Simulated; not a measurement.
## Field gradients against strain in ZrO₂

```
CELL_PARAMETERS angstrom
3.59610 0.00000 0.00000
0.00000 3.59610 0.00000
0.00000 0.00000 5.17700
ATOMIC_POSITIONS crystal
Zr 0.00000 0.00000 0.00000
Zr 0.50000 0.50000 0.50000
O 0.00000 0.50000 0.20300
O 0.00000 0.50000 0.70300
O 0.50000 0.00000 0.29700
O 0.50000 0.00000 0.79700
```

Atoms are numbered in the order listed.

The geometry is COD entry 2300612, unchecked; take it as a test cell.

Theory: DFT, PBE, all-electron PAW with datasets made for the crystal, scalar-relativistic.

The runs use a Γ-centred 6×6×4 k mesh, Fermi–Dirac smearing of 0.01 eV, cutoff 400 eV (chosen by the program for this cell), no spin polarisation.

The strain is applied along the Cartesian axes of the cell as listed (γ is the engineering shear, twice εxy = εyz = εzx). Fractional coordinates are held (clamped ions).

The columns are Cartesian components of the electric field gradient at the nuclei, in 10²¹ V/m².

Spin–orbit coupling is left out, which moves gradients at and beside heavy atoms by some per cent and at worst by a factor of two.

Only quantities that a quadratic follows smoothly over the whole series are listed; rougher ones are left out.

```
      γ  Vxy at Zr1  Vxy at O3
-0.0300        1.51      -0.53
-0.0200        0.98      -0.35
 0.0000        0.00       0.00
 0.0100       -0.45       0.17
 0.0200       -0.88       0.35
 0.0300       -1.29       0.52
```

Fit the series and give the gradient–strain slopes.

Least-squares fits y = p0 + p1 x + p2 x² to the rows give Vxy at Zr1: p1 = -46.6, p2 = 120; Vxy at O3: p1 = 17.5, p2 = -3.8. The slopes p1 are in 10²¹ V/m² per unit strain, for clamped ions.

One run, at γ = -0.0100, is withheld. Predict its row.

The fits give 0.48, -0.18; the run gave 0.48, -0.18.

Cost: 7 timed runs behind this (inputs of 6 atoms) took 7.5 to 11 s of wall time each (median 9.7 s), on 2 threads of Intel Xeon 6975P-C (Granite Rapids) or Intel Xeon Platinum 8488C (Sapphire Rapids). Launch command: `dft run input.yaml --threads 2 --pin off --max-ram 6144MiB --backend cpu --events-out ev --progress --plain --runs-dir out`. The hosts were shared, and the program was a development build.
